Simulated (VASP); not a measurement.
# BP (P6_3mc) in VASP: notebook

Runs on BP. Level: PBE. Tasks: single point.

Everything below comes from runs of VASP 6.6.1. Logs are shortened: lines on timing, memory, paths and dates and some standing lists are left out, and cuts for length are marked.

## 1. The crystal as given

It takes space group P6_3mc (No. 186, hexagonal). Conventional cell: a = 3.188 Å, b = 3.188 Å, c = 5.290 Å, α = 90.00°, β = 90.00°, γ = 120.00°. P (site symmetry 3m) is surrounded by 4 B at 1.96 to 1.98 Å. B (site symmetry 3m) is surrounded by 4 P at 1.96 to 1.98 Å.

Measurements of this composition are mostly on another form, of space group No. 216.

## 2. Single point, PBE

Input file INCAR:

```
SYSTEM = BP
  PREC = Accurate
  ENCUT = 900
  EDIFF = 1E-6
  ISMEAR = 0
  SIGMA = 0.05
  LREAL = .False.
  LASPH = .True.
  NELM = 100
  ALGO = Normal
  ISIF = 2
  LWAVE = .False.
  LCHARG = .False.
  GGA = PE
  NBANDS = 16
  ADDGRID = .False.
```

Input file KPOINTS:

```
Automatic mesh
0
Gamma
  6 6 3
  0 0 0
```

Input file POSCAR:

```
BP
1.0
    3.1883156361      0.0000000000      0.0000000000
   -1.5941578181      2.7611623362      0.0000000000
    0.0000000000      0.0000000000      5.2900735300
P B
2 2
Direct
    0.3333333333      0.6666666667      0.3745926600
    0.6666666667      0.3333333333      0.8745926600
    0.3333333333      0.6666666667      0.0004073400
    0.6666666667      0.3333333333      0.5004073400
```

Potentials or basis: VASP PAW PBE potentials, release 64 (P_h, B_h).

Command:

```bash
$ cat potpaw_PBE.64/P_h/POTCAR potpaw_PBE.64/B_h/POTCAR > POTCAR
$ mpirun -np 1 vasp_std > vasp.out
```

OUTCAR:

```text
SYSTEM = BP
   PREC = Accurate
   ENCUT = 900
   EDIFF = 1E-6
   ISMEAR = 0
   LREAL = .False.
   LASPH = .True.
   NELM = 100
   ISIF = 2
   GGA = PE

 Found     14 irreducible k-points:

 Following reciprocal coordinates:
            Coordinates               Weight
  0.000000  0.000000  0.000000      1.000000
  0.166667 -0.000000  0.000000      6.000000
  0.333333  0.000000  0.000000      6.000000
  0.500000  0.000000  0.000000      3.000000
  0.166667  0.166667  0.000000      6.000000
  0.333333  0.166667  0.000000     12.000000
   k-points           NKPTS =     14   k-points in BZ     NKDIM =     14   number of bands    NBANDS=     16
   number of dos      NEDOS =    301   number of ions     NIONS =      4
   total plane-waves  NPLWV =  55296
   dimension x,y,z NGX =    32 NGY =   32 NGZ =   54
   dimension x,y,z NGXF=    64 NGYF=   64 NGZF=  108
   ions per type =               2   2
   NGX,Y,Z   is equivalent  to a cutoff of  16.69, 16.69, 16.97 a.u.
   NGXF,Y,Z  is equivalent  to a cutoff of  33.37, 33.37, 33.94 a.u.
 SYSTEM =  BP
   PREC   = accura    normal or accurate (medium, high low for compatibility)
   ISTART =      0    job   : 0-new  1-cont  2-samecut
   ICHARG =      2    charge: 1-file 2-atom 10-const
   ISPIN  =      1    spin polarized calculation?
   LNONCOLLINEAR =      F non collinear calculations
   LSORBIT =      F    spin-orbit coupling
   LASPH  =      T    aspherical Exc in radial PAW
   ENCUT  =  900.0 eV  66.15 Ry    8.13 a.u.   7.80  7.80 12.94*2*pi/ulx,y,z
   NELM   =    100;   NELMIN=  2; NELMDL= -5     # of ELM steps
   EDIFF  = 0.1E-05   stopping-criterion for ELM
   LREAL  =      F    real-space projection
   EDIFFG = 0.1E-04   stopping-criterion for IOM
   NSW    =      0    number of steps for IOM
   IBRION =     -1    ionic relax: 0-MD 1-quasi-New 2-CG
   NFREE  =      0    steps in history (QN), initial steepest desc. (CG)
   ISIF   =      2    stress and relaxation
   ISYM   =      2    0-nonsym 1-usesym 2-fastsym
   POTIM  = 0.5000    time-step for ionic-motion
   TEBEG  =    0.0;   TEEND  =   0.0 temperature during run
   PSTRESS=    0.0 pullay stress
   NELECT =      16.0000    total number of electrons
   NUPDOWN=      -1.0000    fix difference up-down
   EMIN   =  10.00;   EMAX   =-10.00  energy-range for DOS
   EFERMI =   0.00;   METHOD = LEGACY
   ISMEAR =     0;   SIGMA  =   0.05  broadening in eV -4-tet -1-fermi 0-gaus
   EFERMI_NEDOS =   21; number of points for ismear=-14 and -15
   IALGO  =     38    algorithm
   IMIX   =      4    mixing-type and parameters
     AMIX     =   0.40;   BMIX     =  1.00
     AMIX_MAG =   1.60;   BMIX_MAG =  1.00
  volume/ion in A,a.u.               =      11.64        78.57
  Fermi-wavevector in a.u.,A,eV,Ry     =   1.146594  2.166749 17.887292  1.314679
  Thomas-Fermi vector in A             =   2.283278
   LORBIT       =      0    0 simple, 1 ext, 2 COOP (PROOUT), +10 PAW based schemes
   GGA     = PE    functional components
   LHFCALC =     F    Hartree Fock is set to
   AEXX    =    0.0000 exact exchange contribution
   IVDW    =     0    specifies the selected vdW correction
   LEPSILON=     F    determine dielectric tensor
   LRPA    =     F    only Hartree local field effects (RPA)
 non-spin polarized calculation
 Gauss-broadening in eV      SIGMA  =   0.05
  energy-cutoff  :      900.00
  volume of cell :       46.57
 maximum number of plane-waves:      2874
 NGX is ok and might be reduce to    32
   NGX = 15   NGY = 15   NGZ = 25

 number of electron      16.0000000 magnetization

 Free energy of the ion-electron system (eV)
  ---------------------------------------------------
  ext. energy  EPLUGINS =         0.00000000
  ---------------------------------------------------
  free energy    TOTEN  =       -25.79064850 eV

  energy without entropy =      -25.79064850  energy(sigma->0) =      -25.79064850

 E-fermi :   9.0299     XC(G=0): -11.0418

 val. band max:        8.7980184500   @ k =   0.0000   0.0000   0.0000
 cond. band min:       9.8263404239   @ k =   0.3333   0.3333   0.0000
 fundamental gap:      1.0283219739
 Fermi energy:         9.0298605934

 k-point     1 :       0.0000    0.0000    0.0000
  band No.  band energies     occupation
      1      -7.0121      2.00000
      2      -3.7734      2.00000
      3      -0.5789      2.00000
      4       6.6782      2.00000
      5       6.6782      2.00000
      6       8.3579      2.00000
[... 8 lines left out ...]
     15      16.5872      0.00000
     16      18.0657      0.00000

 k-point     2 :       0.1667   -0.0000    0.0000
  band No.  band energies     occupation
      1      -6.5639      2.00000
      2      -3.3603      2.00000
      3      -0.2038      2.00000
      4       4.4028      2.00000
      5       5.8803      2.00000
      6       6.8323      2.00000
[... 8 lines left out ...]
     15      16.1298      0.00000
     16      17.7920      0.00000

 k-point     3 :       0.3333    0.0000    0.0000
  band No.  band energies     occupation
      1      -5.2731      2.00000
      2      -2.3082      2.00000
      3       0.3620      2.00000
      4       1.7674      2.00000
      5       3.6694      2.00000
      6       4.8375      2.00000
[... 8 lines left out ...]
     15      18.6537      0.00000
     16      18.7141      0.00000

 k-point     4 :       0.5000    0.0000    0.0000
  band No.  band energies     occupation
      1      -3.8527      2.00000
      2      -2.3866      2.00000
      3       0.1675      2.00000
      4       1.5204      2.00000
      5       2.3700      2.00000
      6       4.4419      2.00000
[... 8 lines left out ...]
     15      18.2855      0.00000
     16      20.3153      0.00000

 k-point     5 :       0.1667    0.1667    0.0000
  band No.  band energies     occupation
      1      -5.6895      2.00000
      2      -2.6008      2.00000
      3       0.3927      2.00000
      4       2.5969      2.00000
      5       4.0024      2.00000
      6       4.9260      2.00000
[... 8 lines left out ...]
     15      16.4851      0.00000
     16      18.3145      0.00000

 k-point     6 :       0.3333    0.1667    0.0000
  band No.  band energies     occupation
      1      -4.1088      2.00000
      2      -1.9594      2.00000
      3       0.2513      2.00000
      4       2.1419      2.00000
      5       2.4666      2.00000
      6       3.0419      2.00000
[... 8 lines left out ...]
     15      17.5693      0.00000
     16      18.3905      0.00000

 [... further k-points ...]

------------------------ aborting loop because EDIFF is reached ----------------------------------------

  FORCE on cell =-STRESS in cart. coord.  units (eV):
  Direction    XX          YY          ZZ          XY          YZ          ZX
  --------------------------------------------------------------------------------------
  -------------------------------------------------------------------------------------
  Total        0.5120952      0.5120952      0.3676619     -0.0000000      0.0000000      0.0000000
  in kB       17.6175821     17.6175821     12.6486510     -0.0000000      0.0000000      0.0000000
  external PRESSURE =      15.9612717 kB  Pullay stress =       0.0000000 kB

 VOLUME and BASIS-vectors are now :
 -----------------------------------------------------------------------------
  energy-cutoff  :      900.00
  volume of cell :       46.57
      direct lattice vectors                 reciprocal lattice vectors
     3.188315636  0.000000000  0.000000000     0.313645233  0.181083160  0.000000000
    -1.594157818  2.761162336  0.000000000     0.000000000  0.362166319  0.000000000
     0.000000000  0.000000000  5.290073530     0.000000000  0.000000000  0.189033289

 POSITION                                       TOTAL-FORCE (eV/Angst)
 -----------------------------------------------------------------------------------
     -0.00000      1.84077      1.98162         0.000000      0.000000      0.007298
      1.59416      0.92039      4.62666         0.000000      0.000000      0.007298
     -0.00000      1.84077      0.00215         0.000000     -0.000000     -0.007298
      1.59416      0.92039      2.64719        -0.000000     -0.000000     -0.007298
 -----------------------------------------------------------------------------------
    total drift:                               -0.000000     -0.000000     -0.000307

  FREE ENERGIE OF THE ION-ELECTRON SYSTEM (eV)
  ---------------------------------------------------
  free  energy   TOTEN  =       -25.7906484953 eV

  energy  without entropy=      -25.7906484953  energy(sigma->0) =      -25.79064850
```

stdout:

```text
POSCAR found type information on POSCAR P B
 POSCAR found :  2 types and       4 ions
 scaLAPACK will be used
 LDA part: xc-table for (Slater+PW92), standard interpolation
 POSCAR, INCAR and KPOINTS ok, starting setup
 FFT: planning ... GRIDC
 FFT: planning ... GRID_SOFT
 FFT: planning ... GRID
 WAVECAR not read
 entering main loop
```

Run time: 16 s. Hardware: 1 thread of Intel Xeon Platinum 8375C at 2.90GHz (Ice Lake), shared host; peak memory 0.22 GiB.

These settings aren't checked as converged: the numbers below hold their error.

Results:

```
Free energy            : -25.7906 eV
Pressure               : 1.6 GPa
Largest force          : 0.007 eV/Å
Band gap on the k mesh : 1.03 eV, indirect (least direct gap 2.75 eV)
```

Caveat: an odd mesh through Γ misses points on the zone boundary, where band edges often lie.

## 3. Single point, PBE

Edit INCAR of step 2 so:

```diff
@@ -2,3 +2,3 @@
   PREC = Accurate
-  ENCUT = 900
+  ENCUT = 700
   EDIFF = 1E-6
```

Input file KPOINTS:

```
Automatic mesh
0
Gamma
  7 7 4
  0 0 0
```

POSCAR is that of step 2.

Potentials or basis: VASP PAW PBE potentials, release 64 (P_h, B_h).

Command:

```bash
$ cat potpaw_PBE.64/P_h/POTCAR potpaw_PBE.64/B_h/POTCAR > POTCAR
$ mpirun -np 1 vasp_std > vasp.out
```

It took 20 s on 1 thread of Intel Xeon Platinum 8375C at 2.90GHz (Ice Lake), shared host; peak memory 0.18 GiB.

These settings aren't checked as converged: the numbers below hold their error.

What came out:

```yaml
Free_energy: -25.8002 eV
Band_gap_on_the_k_mesh: 1.26 eV, indirect (least direct gap 2.75 eV)
```

Caveat: the cutoff is under 1.25 times the usual one of these potentials, so pressure, stress and relaxed cells hold a basis-set (Pulay) error; an odd mesh through Γ misses points on the zone boundary, where band edges often lie.

## 4. Single point, PBE

Edit INCAR of step 3 so:

```diff
@@ -2,3 +2,3 @@
   PREC = Accurate
-  ENCUT = 700
+  ENCUT = 1400
   EDIFF = 1E-6
```

Input file KPOINTS:

```
Automatic mesh
0
Gamma
  5 5 3
  0 0 0
```

POSCAR is that of step 3.

Command:

```bash
$ cat potpaw_PBE.64/P_h/POTCAR potpaw_PBE.64/B_h/POTCAR > POTCAR
$ mpirun -np 1 vasp_std > vasp.out
```

Run time: 30 s. Hardware: 1 thread of Intel Xeon Platinum 8375C at 2.90GHz (Ice Lake), shared host; peak memory 0.32 GiB.

These settings aren't checked as converged: the numbers below hold their error.

Results:

```yaml
Free_energy: -25.7513 eV
Pressure: 1.8 GPa
Largest_force: 0.025 eV/Å
Band_gap_on_the_k_mesh: 1.33 eV, indirect (least direct gap 2.75 eV)
```

Caveat: the k mesh is coarse (spacing up to 0.46 Å⁻¹), so the values aren't converged; an odd mesh through Γ misses points on the zone boundary, where band edges often lie.

## 5. The reference run

An earlier run on the cell as given: functional PBE; potentials or basis VASP PAW PBE potentials, release 64 (P, B); cutoff 520 eV; k mesh 10 × 10 × 5; occupations fermi-dirac, width 0.05 eV; no spin polarisation.

* Pressure: 1.4 GPa
* Largest force: 0.004 eV/Å
* Band gap on the k mesh: 1.16 eV, indirect (least direct gap 2.74 eV)
